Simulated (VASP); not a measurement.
ZnCdS2 (database structure): a PBE single-point calculation in VASP

INCAR

```
SIGMA = 0.02
NBANDS = 26
EDIFF = 1E-7
GGA = PE
LWAVE = .FALSE.
NELM = 120
LASPH = .TRUE.
LCHARG = .FALSE.
PREC = Accurate
LREAL = .FALSE.
ISMEAR = -1
NSW = 0
IBRION = -1
ISIF = 2
ENCUT = 520
```

KPOINTS

```
KPOINTS created by Atomic Simulation Environment
0
Gamma
6 6 4
0 0 0
```

KPOINTS_OPT

```
special points
6
Reciprocal
0.0000000000 0.0000000000 0.0000000000 1
0.0000000000 0.5000000000 0.0000000000 1
0.5000000000 0.5000000000 0.0000000000 1
0.0000000000 0.0000000000 0.5000000000 1
0.0000000000 0.5000000000 0.5000000000 1
0.5000000000 0.5000000000 0.5000000000 1
```

POSCAR

```
Zn Cd S
 1.0000000000000000
     3.9570878725964937    0.0000000000000000   -0.0000000000000000
     0.0000000000000000    3.9570878725964937    0.0000000000000000
    -0.0000000000000000    0.0000000000000000    5.7008858472882045
 Zn  Cd  S
   1   1   2
Cartesian
  0.0000000000000000  0.0000000000000000  2.8504429236441027
  1.9785439362982469  1.9785439362982469  0.0000000000000000
  1.9785439362982469  0.0000000000000000  1.5732352372504232
  0.0000000000000000  1.9785439362982469  4.1276506100377821
```

VASP ran with the recommended PBE PAW datasets (36 valence electrons in the cell).

Command

```
mpirun -np 1 vasp_std
```

OSZICAR

```
N       E                     dE             d eps       ncg     rms          rms(c)
DAV:   1     0.265224078276E+03    0.26522E+03   -0.17183E+04  1560   0.146E+03
DAV:   2     0.825360351421E+01   -0.25697E+03   -0.24599E+03  1624   0.345E+02
DAV:   3    -0.134809636557E+02   -0.21735E+02   -0.21542E+02  1876   0.102E+02
DAV:   4    -0.139015551862E+02   -0.42059E+00   -0.41976E+00  1790   0.140E+01
DAV:   5    -0.139078821724E+02   -0.63270E-02   -0.63262E-02  1874   0.172E+00    0.105E+01
DAV:   6    -0.129237584108E+02    0.98412E+00   -0.16898E+00  2208   0.286E+01    0.806E+00
DAV:   7    -0.129197827227E+02    0.39757E-02   -0.11381E+00  1728   0.735E+00    0.405E+00
DAV:   8    -0.129127833159E+02    0.69994E-02   -0.11467E-01  1702   0.389E+00    0.731E-01
DAV:   9    -0.129119720350E+02    0.81128E-03   -0.82016E-03  1738   0.112E+00    0.223E-01
DAV:  10    -0.129121511708E+02   -0.17914E-03   -0.16638E-03  1842   0.393E-01    0.930E-02
DAV:  11    -0.129123799470E+02   -0.22878E-03   -0.48091E-04  1646   0.236E-01    0.668E-02
DAV:  12    -0.129123923933E+02   -0.12446E-04   -0.89822E-05  1670   0.935E-02    0.811E-03
DAV:  13    -0.129123948536E+02   -0.24603E-05   -0.11677E-05  1836   0.261E-02    0.907E-03
DAV:  14    -0.129123955099E+02   -0.65629E-06   -0.96456E-07  1652   0.649E-03    0.212E-03
DAV:  15    -0.129123955180E+02   -0.80654E-08   -0.14320E-07  1422   0.337E-03
   1 F= -.12912396E+02 E0= -.12912396E+02  d E =-.709200E-12
       N       E                     dE             ncg
DAV:   1     0.267597537954E+04   -0.45632E+04      312
DAV:   2     0.116386099279E+04   -0.15121E+04      336
DAV:   3     0.104131631663E+04   -0.12254E+03      358
DAV:   4     0.103898949692E+04   -0.23268E+01      370
DAV:   5     0.103895696001E+04   -0.32537E-01      370
DAV:   6     0.103895620257E+04   -0.75744E-03      360
DAV:   7     0.103895617966E+04   -0.22909E-04      378
DAV:   8     0.103895617891E+04   -0.75479E-06      360
DAV:   9     0.103895617889E+04   -0.22170E-07      256
```

From OUTCAR

```
k-points           NKPTS =     30   k-points in BZ     NKDIM =     30   number of bands    NBANDS=     26

   NELECT =      36.0000    total number of electrons

   dimension x,y,z NGX =    30 NGY =   30 NGZ =   42
   dimension x,y,z NGXF=    60 NGYF=   60 NGZF=   84

  energy-cutoff  :      520.00
  volume of cell :       89.27
      direct lattice vectors                 reciprocal lattice vectors
     3.957087873  0.000000000  0.000000000     0.252711093  0.000000000  0.000000000
     0.000000000  3.957087873  0.000000000     0.000000000  0.252711093  0.000000000
     0.000000000  0.000000000  5.700885847     0.000000000  0.000000000  0.175411335

 k-points in reciprocal lattice and weights: KPOINTS created by Atomic Simulation Env
   0.00000000  0.00000000  0.00000000       0.007
   0.16666667  0.00000000  0.00000000       0.028
   0.33333333  0.00000000  0.00000000       0.028
   0.50000000  0.00000000  0.00000000       0.014
   0.16666667  0.16666667  0.00000000       0.028
   0.33333333  0.16666667  0.00000000       0.056
   0.50000000  0.16666667  0.00000000       0.028
   0.33333333  0.33333333  0.00000000       0.028
   ...

 E-fermi :   2.1611

 k-point     1 :       0.0000    0.0000    0.0000
  band No.  band energies     occupation
      1     -11.0611      2.00000
      2     -10.1532      2.00000
      3      -5.9430      2.00000
      4      -5.9430      2.00000
      5      -5.8203      2.00000
      6      -5.7829      2.00000
      7      -5.5941      2.00000
      8      -4.4376      2.00000
      9      -4.4376      2.00000
     10      -4.3565      2.00000
     11      -4.1566      2.00000
     12      -4.0992      2.00000
     13      -2.6375      2.00000
     14      -0.3876      2.00000
     15      -0.3876      2.00000
     16       1.5180      2.00000
     17       1.6864      2.00000
     18       1.6864      2.00000
     19       3.1357      0.00000
     20       5.2844      0.00000
     21       5.8733      0.00000
     22       8.1802      0.00000
     23       8.1827      0.00000
     24       8.1827      0.00000
     25      11.3642      0.00000
     26      12.9200      0.00000

 k-point     2 :       0.1667    0.0000    0.0000
  band No.  band energies     occupation
      1     -10.9542      2.00000
      2     -10.1591      2.00000
      3      -5.9665      2.00000
      4      -5.9349      2.00000
      5      -5.7637      2.00000
      6      -5.7257      2.00000
      7      -5.6183      2.00000
      8      -4.4607      2.00000
      9      -4.4374      2.00000
     10      -4.3045      2.00000
     11      -4.1182      2.00000
     12      -4.0846      2.00000
     13      -2.6188      2.00000
     14      -0.9211      2.00000
     15      -0.2163      2.00000
     16       0.5578      2.00000
     17       1.2626      2.00000
     18       1.6096      2.00000
     19       4.1231      0.00000
     20       5.6068      0.00000
     21       6.6047      0.00000
     22       7.8663      0.00000
     23       8.3758      0.00000
     24       8.5676      0.00000
     25      10.9869      0.00000
     26      11.7177      0.00000

 k-point     3 :       0.3333    0.0000    0.0000
  band No.  band energies     occupation
      1     -10.6883      2.00000
      2     -10.2139      2.00000
      3      -5.9517      2.00000
      4      -5.9179      2.00000
      5      -5.7174      2.00000
      6      -5.6660      2.00000
      7      -5.5974      2.00000
      8      -4.4613      2.00000
      9      -4.4374      2.00000
     10      -4.2039      2.00000
     11      -4.1543      2.00000
     12      -4.0435      2.00000
     13      -2.5949      2.00000
     14      -1.2583      2.00000
     15      -0.8956      2.00000
     16       0.2202      2.00000
     17       0.4252      2.00000
     18       1.3576      2.00000
     19       5.2830      0.00000
     20       6.0485      0.00000
     21       7.4386      0.00000
     22       8.0162      0.00000
     23       8.8036      0.00000
     24       8.8251      0.00000
     25      10.2317      0.00000
     26      10.4737      0.00000

 k-point     4 :       0.5000    0.0000    0.0000
  band No.  band energies     occupation
      1     -10.4440      2.00000
      2     -10.3476      2.00000
      3      -5.9119      2.00000
      4      -5.9090      2.00000
      5      -5.7266      2.00000
      6      -5.6898      2.00000
      7      -5.5273      2.00000
      8      -4.4375      2.00000
      9      -4.4013      2.00000
     10      -4.2049      2.00000
     11      -4.1715      2.00000
     12      -4.1305      2.00000
     13      -2.2883      2.00000
     14      -1.8194      2.00000
     15      -0.8339      2.00000
     16      -0.4008      2.00000
     17       0.6022      2.00000
     18       1.0653      2.00000
     19       5.9217      0.00000
     20       6.3081      0.00000
     21       7.6389      0.00000
     22       7.8690      0.00000
     23       8.7253      0.00000
     24       9.1449      0.00000
     25       9.3302      0.00000
     26       9.8794      0.00000

 k-point     5 :       0.1667    0.1667    0.0000
  band No.  band energies     occupation
      1     -10.8529      2.00000
      2     -10.1573      2.00000
      3      -5.9589      2.00000
      4      -5.9279      2.00000
      5      -5.7101      2.00000
      6      -5.6982      2.00000
      7      -5.6406      2.00000
      8      -4.4496      2.00000
      9      -4.4423      2.00000
     10      -4.2693      2.00000
     11      -4.1423      2.00000
     12      -4.0353      2.00000
     13      -2.5925      2.00000
     14      -0.7780      2.00000
     15      -0.7363      2.00000
     16       0.1899      2.00000
     17       1.0296      2.00000
     18       1.1327      2.00000
     19       4.8032      0.00000
     20       6.4164      0.00000
     21       6.8461      0.00000
     22       7.0813      0.00000
     23       8.9986      0.00000
     24       9.1546      0.00000
     25      10.2856      0.00000
     26      10.4267      0.00000

 k-point     6 :       0.3333    0.1667    0.0000
  band No.  band energies     occupation
      1     -10.6043      2.00000
      2     -10.1911      2.00000
      3      -5.9245      2.00000
      4      -5.8904      2.00000
      5      -5.7248      2.00000
      6      -5.6529      2.00000
      7      -5.5830      2.00000
      8      -4.4367      2.00000
      9      -4.4200      2.00000
     10      -4.1970      2.00000
     11      -4.1841      2.00000
     12      -4.0111      2.00000
     13      -2.5695      2.00000
     14      -1.1682      2.00000
     15      -0.9602      2.00000
     16      -0.3079      2.00000
     17       0.3811      2.00000
     18       0.7863      2.00000
     19       5.6610      0.00000
     20       6.4993      0.00000
     21       7.0420      0.00000
     22       7.5141      0.00000
     23       8.9389      0.00000
     24       9.2385      0.00000
     25       9.8204      0.00000
     26      10.7159      0.00000

 k-point     7 :       0.5000    0.1667    0.0000
  band No.  band energies     occupation
      1     -10.3793      2.00000
      2     -10.3037      2.00000
      3      -5.8812      2.00000
      4      -5.8592      2.00000
      5      -5.7695      2.00000
      6      -5.6555      2.00000
      7      -5.5213      2.00000
      8      -4.4253      2.00000
      9      -4.3507      2.00000
     10      -4.2598      2.00000
     11      -4.1237      2.00000
     12      -4.1222      2.00000
     13      -2.3435      2.00000
     14      -1.8108      2.00000
     15      -0.7508      2.00000
     16      -0.3561      2.00000
     17       0.0448      2.00000
     18       0.5575      2.00000
     19       6.2338      0.00000
     20       6.5388      0.00000
     21       6.7866      0.00000
     22       7.4542      0.00000
     23       8.5481      0.00000
     24       8.7668      0.00000
     25      10.2546      0.00000
     26      11.4397      0.00000

 k-point     8 :       0.3333    0.3333    0.0000
  band No.  band energies     occupation
      1     -10.4075      2.00000
      2     -10.1660      2.00000
      3      -5.8670      2.00000
      4      -5.8079      2.00000
      5      -5.7826      2.00000
      6      -5.5726      2.00000
      7      -5.5711      2.00000
      8      -4.3943      2.00000
      9      -4.3590      2.00000
     10      -4.2449      2.00000
     11      -4.1491      2.00000
     12      -3.9871      2.00000
     13      -2.6478      2.00000
     14      -1.5442      2.00000
     15      -0.8030      2.00000
     16      -0.6684      2.00000
     17       0.0600      2.00000
     18       0.1867      2.00000
     19       5.4764      0.00000
     20       5.9798      0.00000
     21       6.4179      0.00000
     22       7.0848      0.00000
     23      10.0116      0.00000
     24      10.1259      0.00000
     25      10.7708      0.00000
     26      11.0485      0.00000

 ...

  Total        1.1325209      1.1325209      1.1187942      0.0000000      0.0000000      0.0000000
  in kB       20.3265215     20.3265215     20.0801547      0.0000000      0.0000000      0.0000000
  external PRESSURE =      20.2443993 kB  Pullay stress =       0.0000000 kB

 POSITION                                       TOTAL-FORCE (eV/Angst)
 -----------------------------------------------------------------------------------
      0.00000      0.00000      2.85044        -0.000000     -0.000000      0.000000
      1.97854      1.97854      0.00000         0.000000      0.000000      0.000000
      1.97854      0.00000      1.57324         0.000000     -0.000000     -0.008034
      0.00000      1.97854      4.12765         0.000000     -0.000000      0.008034
 -----------------------------------------------------------------------------------
    total drift:                                0.000000      0.000000      0.000000

  FREE ENERGIE OF THE ION-ELECTRON SYSTEM (eV)
  ---------------------------------------------------
  free  energy   TOTEN  =       -12.9123955180 eV

  energy  without entropy=      -12.9123955180  energy(sigma->0) =      -12.91239552
```

| Property | Result |
| --- | --- |
| gap between bands v and c | 1.45 eV |
| least direct gap | 1.45 eV |
| pressure | 2.0 GPa |

Band v is the last that the valence electrons fill when counted band by band, and c is the next.

The run took about 58 s on one core of a shared host (Intel Xeon Platinum 8488C) and held 0.25 GiB at most.
